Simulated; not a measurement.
TaCuN2, 4 atoms in the cell. The structure is trigonal, space group R-3m (No. 166). The conventional cell has a = 3.136 Å, b = 3.136 Å, c = 17.438 Å, α = 90.00°, β = 90.00°, γ = 120.00°. Ta (site symmetry -3m) is surrounded by 6 N at 1.99 Å. Cu (site symmetry -3m) is surrounded by 2 N at 2.08 Å. Around N (site symmetry 3m) lie 3 Ta at 1.99 Å and 1 Cu at 2.08 Å. 

| Item | Value |
| --- | --- |
| Program | unnamed code |
| Task | relaxation of cell and atoms |
| Functional | PBEsol |
| Potentials or basis | all-electron LAPW, scalar-relativistic |
| Basis error allowed | 0.002 eV/atom |
| k mesh | 10 × 10 × 10 |
| Occupations | fermi-dirac, width 0.05 eV |
| Spin | no spin polarisation |
| Target pressure | 5 GPa |

Potentials or basis: all-electron LAPW, scalar-relativistic.

Run with:

```sh
$ dft run input.yaml --threads 2 --pin off --max-ram 8192MiB --backend cpu --events-out ev --progress --plain --runs-dir out
```

Hardware: 2 threads of Intel(R) Xeon(R) Platinum 8259CL CPU @ 2.50GHz (Skylake/Cascade Lake) (shared host).

Question: How long does it take, and how much memory?

Answer: Run time: 7.5 min on 2 threads of Intel(R) Xeon(R) Platinum 8259CL CPU @ 2.50GHz (Skylake/Cascade Lake), with other jobs on the host, peak memory 1.4 GiB. Counts: scf iterations 77, plane waves 1209, k points 116, bands 47, ion steps 8.
